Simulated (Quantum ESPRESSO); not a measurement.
The system is CaSe.

```xyz
2
Lattice="0.0000 3.3000 3.3000 3.3000 0.0000 3.3000 3.3000 3.3000 0.0000" Properties=species:S:1:pos:R:3 pbc="T T T"
Se    1.6500    1.6500    1.6500
Ca    0.0000    0.0000    0.0000
```

The cell comes from a database or a generator and needn't be the stable form of this composition.

| Quantity | Value |
| --- | --- |
| Program | Quantum ESPRESSO 7.5 |
| Task | single point |
| Functional | PBE |
| Potentials or basis | SSSP 1.3 efficiency PBE |
| Cutoff | 748 eV |
| Density cutoff | 5987 eV |
| k mesh | 7 × 7 × 7 |
| Occupations | fermi-dirac, width 0.05 eV |
| Spin | no spin polarisation |

On this cell: pressure -0.2 GPa; largest force zero by symmetry; band gap on the k mesh 3.15 eV, indirect (least direct gap 3.23 eV).

The same run follows on a disturbed copy (atoms moved at random, drawn with an rms of 0.05 Å):

```
Se Ca
1.0
     0.00000    3.30000    3.30000
     3.30000    0.00000    3.30000
     3.30000    3.30000    0.00000
Se Ca
1 1
Direct
  0.25606 0.24365 0.24714
  0.99274 0.00737 0.99685
```

**Question.** What changes?

**Answer.** The energy moves by +3.7 meV/atom; pressure -0.1 GPa; largest force 0.235 eV/Å; band gap on the k mesh 3.12 eV, indirect (least direct gap 3.19 eV).

Forces on the atoms (eV/Å):
```
Se   0.165 -0.167 -0.017
Ca  -0.165  0.167  0.017
```

Stress tensor (GPa, compression positive):
```
-0.14 -0.03 -0.51
-0.03 -0.14  0.50
-0.51  0.50 -0.10
```

Caveats: an odd mesh through Γ misses points on the zone boundary, where band edges often lie.

Cost: of two timed runs behind this (PBE single point; inputs of 2 atoms), the shorter needed 28 s of wall time and the longer 97 s, on one thread of AMD EPYC 9R14 (Zen 4). Launch command of the longer: `OMP_NUM_THREADS=1 pw.x -in pw.in > pw.out`. The hosts were shared with other jobs.
